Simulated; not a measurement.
A run of the program:

Contents of input:

```
crystal:
  lattice:
    - [4.06, 0.0, 0.0]
    - [-2.03, 3.5160631394, 0.0]
    - [0.0, 0.0, 5.13]
  atoms:
    - { symbol: Sb, position: [0.6666666667, 0.3333333333, 0.75] }
    - { symbol: Sb, position: [0.3333333333, 0.6666666667, 0.25] }
    - { symbol: Fe, position: [0.0, 0.0, 0.5], spin: 3.0 }
    - { symbol: Fe, position: [0.0, 0.0, 0.0], spin: 3.0 }
hamiltonian:
  xc: { exchange: pbe, correlation: pbe, exx: { coeff: 0.25, omega: 0.6 } }
  pseudopotentials: { kind: paw }
magnetization:
  spin_polarized: true
kpoints:
  mp_grid: { grid: [4, 4, 3] }
scf:
  occupations: { method: fermi_dirac, width: 0.05 }
output:
  forces: true
  stress: true
  eigenvalues: true
```

Hardware: 1 × NVIDIA H100 80GB HBM3 with 2 threads of AMD EPYC 7R13 Processor (Zen 3), with other jobs on the host.

Q: How long does it take, and how much memory?

A: Run time: 36 s on 1 × NVIDIA H100 80GB HBM3 with 2 threads of AMD EPYC 7R13 Processor (Zen 3), with other jobs on the host, peak memory 1.9 GiB. Counts: scf iterations 47, plane waves 1421, k points 8, bands 41.
